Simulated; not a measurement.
# AlP: competing structures

Level of theory: DFT PBE+D3(BJ), scalar-relativistic, plane waves, PAW. Settings: cutoff 420 eV, Γ-centred meshes spaced at most about 0.3 Å⁻¹ (2π included), Gaussian smearing. No spin polarisation.

The zero of energy is the elements' standard structures at the same level; no fitted shifts are applied. The references include black phosphorus.

All energies are static (0 K, no zero-point motion). The comparison covers the computed candidates alone. Kohn–Sham gaps at this level usually fall short of measured ones.

Invented guesses and database cells were relaxed alike, and ends that match in structure were merged. ΔE counts from the first row. Coordination counts P atoms around Al (those within 1.25 times the shortest such distance or 1.15 times the sum of covalent radii, 1.27 where that leaves under three; a plus sign parts nearer from farther groups; a slash parts the counts of unlike sites). The ends were matched against large subsets of the Crystallography Open Database and the Materials Project, so a missing match doesn't prove that a structure is unreported.

```csv
#,reached from,type and space group,atoms,Å³/atom,coordination,ΔE (meV/atom),gap on mesh (eV),in databases
1,a cell as deposited in COD,"zinc blende, F-43m (No. 216)",2,20.3,Al 4,0,1.57,COD
2,a Materials Project cell,"wurtzite, P6_3mc (No. 186)",4,20.3,Al 4,4,1.94,Materials Project
3,sheets of the GaS type stacked in turn,P6_3mc (No. 186),8,18.5,Al 4/3+3,187,0.37,no match
4,sheets of the AgAs type stacked in turn,R-3m (No. 166),4,22.0,Al 4,238,0.90,no match
```

The lowest: Space group F-43m (No. 216), cubic, a = 5.452 Å. Al is surrounded by 4 P at 2.36 Å; P is surrounded by 4 Al at 2.36 Å. Its energy over the elements is −0.584 eV/atom. It is a structure that the Crystallography Open Database (COD) lists.

```
CELL_PARAMETERS angstrom
0.00000 2.72599 2.72599
2.72599 0.00000 2.72599
2.72599 2.72599 0.00000
ATOMIC_POSITIONS crystal
Al 0.00000 0.00000 0.00000
P 0.25000 0.25000 0.25000
```

The second: Space group P6_3mc (No. 186), hexagonal, a = 3.848 Å, c = 6.321 Å. Al has 4 P at 2.36–2.37 Å; around P lie 4 Al at 2.36–2.37 Å. Counting P atoms around Al, the first and the second both have Al 4. Cells relaxed within their symmetry can be saddle points.

```cif
data_structure
_symmetry_space_group_name_H-M 'P 1'
_symmetry_Int_Tables_number 1
_cell_length_a 3.8479
_cell_length_b 3.8479
_cell_length_c 6.3210
_cell_angle_alpha 90.000
_cell_angle_beta 90.000
_cell_angle_gamma 120.000
_cell_volume 81.05
loop_
_atom_site_label
_atom_site_type_symbol
_atom_site_fract_x
_atom_site_fract_y
_atom_site_fract_z
_atom_site_occupancy
Al1 Al 0.33333 0.66667 0.00019 1
Al2 Al 0.66667 0.33333 0.50019 1
P1 P 0.33333 0.66667 0.37481 1
P2 P 0.66667 0.33333 0.87481 1
```

Some candidate types were left out of the draw beforehand, so a known form may be missing.
